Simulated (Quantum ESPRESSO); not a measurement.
## HgS: single point with PBEsol

HgS:

```
Hg S
1.0
     0.00000    2.92585    2.92585
     2.92585    0.00000    2.92585
     2.92585    2.92585    0.00000
Hg S
1 1
Cartesian
  0.0000 0.0000 0.0000
  1.4629 1.4629 1.4629
```

Measurements of this composition are mostly on another form, of space group No. 152.

```yaml
Program: Quantum ESPRESSO 7.5
Task: single point
Functional: PBEsol
Potentials_or_basis: GBRV 1.5 PBE
Cutoff: 612 eV
Density_cutoff: 4898 eV
k_mesh: 8 × 8 × 8
Occupations: cold, width 0.2 eV
Spin: no spin polarisation
```

The pressure is 1.1 GPa and the band gap on the k mesh is none (metal or under the smearing width).

Levels at points of the mesh, in eV from the Fermi level:
```tsv
k point	band 5	band 6	band 7	band 8	band 9	band 10	band 11	band 12	band 13	band 14
(0.00, 0.00, 0.00)	-6.23	-6.23	-0.64	-0.01	-0.01	-0.01	5.86	5.86	5.86	9.66
(0.00, 0.00, -0.50)	-6.16	-5.83	-5.65	-1.01	-1.01	1.44	6.63	6.63	6.76	9.90
(0.00, -0.50, -0.50)	-6.07	-5.80	-4.96	-2.40	-2.40	3.12	3.26	8.31	10.11	10.11
```

It took 44 s on 1 thread of Arm Neoverse V1, with other jobs on the host, peak memory 0.18 GiB.

Caveat: the potentials were made for another functional, which shifts forces and pressure. The run has no spin-orbit coupling, so splittings on Hg are missing.
